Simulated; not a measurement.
# A run on Ti3AlN that went wrong

The input below was meant for crystalline Ti3AlN, with PBE, plane waves and PAW.

```yaml
crystal:
  lattice:
    - [4.1170085867, 0.0, 0.0]
    - [0.0, 4.1170085867, 0.0]
    - [0.0, 0.0, 4.1170085867]
  atoms:
    - { symbol: Ti, position: [0.5, 0.0, 0.5] }
    - { symbol: Ti, position: [0.5, 0.5, 0.0] }
    - { symbol: Ti, position: [0.0, 0.5, 0.5] }
    - { symbol: Al, position: [0.0, 0.0, 0.0] }
    - { symbol: "N", position: [0.5, 0.5, 0.5] }
basis:
  ecutwfc: 420
kpoints:
  mp_grid: { grid: [10, 10, 10] }
hamiltonian:
  xc: pbe
scf:
  occupations: { method: fixed }
output:
  forces: true
  stress: true
  eigenvalues: true
```

Command:

```bash
dft run input.yaml --threads 1 --pin off --max-ram 2560MiB --backend cpu --events-out ev --progress --plain --runs-dir out
```

Output, shortened (HF is the Harris–Foulkes energy, dr2 the density residual in eV):

```text
Pseudopotential: Ti, paw, valence charge 12, recommended cutoff 420 eV (normal)
Pseudopotential: Al, paw, valence charge 3, recommended cutoff 420 eV (normal)
Pseudopotential: N, paw, valence charge 5, recommended cutoff 420 eV (normal)
Crystal: 5 atoms, lattice volume = 69.782 Å³
Basis set: ecut = 420 eV, 1357 PW (Γ), exchange–correlation on 60×60×60 points (8 copies of the dense FFT grid, shifted against one another)
Bands: 27, of which v1, the nominal top of the filled ones, is band 22 counted from 1 (21 counted from 0)
Symmetry: 48 space group operations
Space group: Pm-3m (ITA 221), of the structure as read, at distance tolerance 4.1e-5 Å
k-points: 56 of 1000
Initial density: superposition of atomic densities, corrected by the library's trained network
SCF iter   1: HF=-8425.241808 eV  Δρ=5.36e-3  dr2=1.46e-2
SCF iter   2: HF=-8425.237245 eV  Δρ=2.17e-3  dr2=2.54e-3
SCF iter   3: HF=-8425.236600 eV  Δρ=8.63e-4  dr2=4.45e-4
SCF iter   4: HF=-8425.236510 eV  Δρ=2.43e-4  dr2=4.70e-5
SCF iter   5: HF=-8425.236342 eV  Δρ=8.36e-5  dr2=4.64e-6
SCF iter   6: HF=-8425.236341 eV  Δρ=1.81e-5  dr2=2.03e-7
SCF iter   7: F=-8425.236341 eV  HF=-8425.236341 eV  Δρ=4.61e-6  dr2=1.34e-8
WARN: a fill by count may have filled part of one level: at k-index 54 the highest filled band, 12.979725 eV, and the lowest empty band, 12.979725 eV, stand 5.329e-15 eV apart, within the solve's uncertainty, 3.162e-4 eV. If they are one level, whatever splits it, however little, can move the result …
SCF 1 converged in 7 iterations: F = -8425.236341 eV  dr2 = 1.34e-8
SCF converged after 7 iterations
Free energy (F): -8425.236341 eV
E sigma→0 (E₀):  -8425.236341 eV
Fermi energy:    13.268033 eV
--- Forces (eV/Å), atoms counted from 1 ---
  atom   1  Ti     0.00000000    -0.00000000    -0.00000000
  atom   2  Ti     0.00000000    -0.00000000     0.00000000
  atom   3  Ti     0.00000000     0.00000000     0.00000000
  atom   4  Al    -0.00000000     0.00000000     0.00000000
  atom   5  N     -0.00000000    -0.00000000     0.00000000
--- Stress (GPa, compression-positive) ---
        1.146437       0.000000       0.000000
        0.000000       1.146437       0.000000
        0.000000       0.000000       1.146437
  P = ⅓ Tr σ = 1.1464 GPa (11.464 kbar)
```

**Question.** The run finished without an error. What is wrong all the same?

**Answer.** The fault is fixed occupations on a metal. Bands cross the Fermi level, so no fixed count of filled bands holds at every k-point. The cure is a smearing.

The change to the input:

```diff
 scf:
-  occupations: { method: fixed }
+  occupations: { method: gaussian, width: 0.1 }
```

With the mended input the run converges and gives a pressure of 1.16 GPa, no gap. The faulty run's energy lay 2.02 meV per atom higher. The faulty run also carried warnings: band overlap at count; metallic iterate.

The mended run took 11 s on 1 thread of Intel(R) Xeon(R) Platinum 8488C (Sapphire Rapids), on a shared host, peak memory 0.43 GiB.